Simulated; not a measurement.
## MgSi under changes of volume

One of the cells (17.355 Å³/atom); the others are scaled copies at fixed shape and fractional positions:

```
CELL_PARAMETERS angstrom
2.90839 0.00000 0.00000
0.00000 2.90839 0.00000
0.00000 0.00000 4.10343
ATOMIC_POSITIONS crystal
Si 0.50000 0.50000 0.50000
Mg 0.00000 0.00000 0.00000
```

The cell comes from a database or a generator and needn't be the stable form of this composition.

```yaml
Program: an electronic-structure code
Functional: PBE
Potentials_or_basis: built-in PAW
Cutoff: "420 eV (not typed: the program's choice for these potentials)"
k_mesh: 9 × 9 × 7
Occupations: fermi-dirac, width 0.05 eV
Spin: no spin polarisation
```

```csv
volume (Å³/atom),energy over the lowest point (meV/atom),pressure (GPa)
16.314,13.83,4.4
16.661,5.98,2.8
17.008,1.48,1.4
17.355,0.00,0.1
17.702,1.26,-1.1
18.049,4.97,-2.2
18.396,?,?
```

Problem. What does the run at 18.396 Å³/atom give?

Solution. Energy over the lowest point 10.90 meV/atom; pressure -3.2 GPa.

Worked out: A Birch-Murnaghan fit of order 3 (a polynomial in V^(-2/3)) to the other rows has its minimum at 17.36 Å³/atom with B0 = V·E''(V) = 63 GPa and B' = 4.1 at fixed shape and positions, which overstates the stiffness. It gives 10.91 meV/atom at 18.396 Å³/atom, against the run's 10.90, and -dE/dV = -3.2 GPa, against -3.2.

Energies are extrapolated to zero smearing.

Cost: 7 timed runs behind this (PBE single point; inputs of 2 atoms) took 0.88 to 1.4 s of wall time each (median 1.3 s), on one thread of Intel Xeon at 2.3 GHz. Launch command: `dft run input.yaml --threads 1 --pin off --max-ram 3584MiB --backend cpu --events-out ev --progress --plain --runs-dir out`. The hosts were shared, so the times are rough. The program was a development build.
